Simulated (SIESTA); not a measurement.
## SrC2 in SIESTA: the effect of functional

The system is SrC2.

```
CELL_PARAMETERS angstrom
-2.05715 2.05715 3.38300
2.05715 -2.05715 3.38300
2.05715 2.05715 -3.38300
ATOMIC_POSITIONS crystal
Sr 0.00000 0.00000 0.00000
C 0.58800 0.58800 0.00000
C 0.41200 0.41200 0.00000
```

Alike in all runs:

- Program: SIESTA 5.4.2
- Task: band structure
- Basis: DZP (energy shift 0.003 Ry; two zetas on semicore shells; d shell added on Sr)
- Grid cutoff: 500 Ry
- Energy shift: 0.003 Ry
- k mesh: 9 × 9 × 9
- Occupations: fermi-dirac, width 0.05 eV
- Spin: no spin polarisation

Task: One run gave: gap on the mesh 2.15 eV; pressure 13.1 GPa; largest force 10.31 eV/Å. Which functional did it use?
A. LDA
B. BLYP
C. PBEsol

Result: B.

```tsv
functional	potentials or basis	gap on the mesh (eV)	pressure (GPa)	largest force (eV/Å)
PBEsol	PseudoDojo 0.4 standard (PBEsol files)	1.87	9.5	10.78
LDA	PseudoDojo 0.4 standard (LDA files)	1.84	6.8	10.06
BLYP	PseudoDojo 0.4 standard (PBE files)	2.15	13.1	10.31
```

Caveats: the basis of atomic orbitals isn't converged, which shifts pressures, moduli and gaps; forces of over 1 eV/Å show positions far from the minimum, so gaps and moduli don't describe the material at rest (some runs); the potentials were made for another functional, which shifts forces and pressure (some runs).

A k mesh can miss the band edges.

Not every run made on this cell is shown here.

Wall time of the runs with 3 atoms in the input: LDA band structure, 30 s on one thread of Arm Neoverse V2; PBEsol band structure, 31 s on one thread of Arm Neoverse V2; BLYP band structure, 95 s on one thread of Intel Xeon at 2.5 GHz (Skylake/Cascade Lake). Launch command of the longest: `siesta < SrC2.fdf > SrC2.out 2>&1`. This isn't a like-for-like benchmark. The hosts were shared, so the times are rough.
